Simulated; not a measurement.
**GaSb: the effect of functional**

GaSb:

```
CELL_PARAMETERS angstrom
-2.78967 2.78967 1.61164
2.78967 -2.78967 1.61164
2.78967 2.78967 -1.61164
ATOMIC_POSITIONS crystal
Sb 0.00000 0.00000 0.00000
Ga 0.75000 0.25000 0.50000
```

Measurements of this composition are mostly on another form, of space group No. 216.

The cell isn't the ideal one: volume scaled by 1.04.

Alike in all runs:

- Program: an electronic-structure code
- Task: single point
- Potentials or basis: all-electron LAPW, scalar-relativistic
- Basis error allowed: 0.001 eV/atom
- k mesh: 10 × 10 × 10
- Occupations: fermi-dirac, width 0.05 eV
- Spin: no spin polarisation

```csv
functional,cutoff,pressure (GPa)
LDA,221 eV (chosen from the basis error),-5.8
PBEsol,221 eV (chosen from the basis error),?
r2SCAN,220 eV (chosen from the basis error),-3.3
```

What does the run with functional PBEsol give?

Pressure -4.6 GPa.

Time and hardware: 3 timed runs behind this (inputs of 2 atoms) needed 47 to 58 s of wall time each, on one thread of Arm Neoverse V1. The hosts were shared, so the times are rough. The program was a development build.
